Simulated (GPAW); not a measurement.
Crystal: Hf.

```
CELL_PARAMETERS angstrom
4.96233 0.00000 0.00000
-2.48116 4.29750 0.00000
0.00000 0.00000 3.08623
ATOMIC_POSITIONS crystal
Hf 0.00000 0.00000 0.00000
Hf 0.33333 0.66667 0.50000
Hf 0.66667 0.33333 0.50000
```

This isn't the form of Hf at room conditions, which is hcp.

| Property | Result |
| --- | --- |
| Program | GPAW 26.7.0 |
| Task | relaxation of cell and atoms |
| Functional | PBEsol |
| Potentials or basis | PAW data sets generated in the run's folder for this functional |
| Cutoff | 600 eV |
| Basis | pw |
| k mesh | 5 × 5 × 6 |
| Occupations | fermi-dirac, width 0.05 eV |
| Spin | no spin polarisation |

At the start: pressure -2.4 GPa; volume 21.94 Å³/atom.

**Question.** How do energy, volume and symmetry change on relaxing?

**Answer.** Over 3 steps the energy falls by 3.7 meV/atom and the volume is 21.46 Å³/atom (-2.2 %); space group P6/mmm (No. 191, to 0.05 Å).

The path:
| step | energy change (eV) | largest force (eV/Å) | pressure (GPa) | volume (Å³) |
| --- | --- | --- | --- | --- |
| 1 | 0.0000 | 0.0000 | -2.41 | 65.82 |
| 2 | -0.0042 | 0.0000 | -1.90 | 65.51 |
| 3 | -0.0111 | 0.0000 | 0.03 | 64.38 |

Final structure:
```
Hf
1.0
     4.92530    0.00000    0.00000
    -2.46265    4.26544    0.00000
     0.00000    0.00000    3.06460
Hf
3
Cartesian
  0.0000 0.0000 0.0000
  0.0000 2.8436 1.5323
  2.4627 1.4218 1.5323
```

Caveat: the real-space grid changes only in steps as the cell moves.

Run time: the PBEsol cell relaxation behind this (3 atoms in its input) took 63 s of wall time on one thread of Intel Xeon Platinum 8488C (Sapphire Rapids). The host was shared with other jobs, which can slow a run.
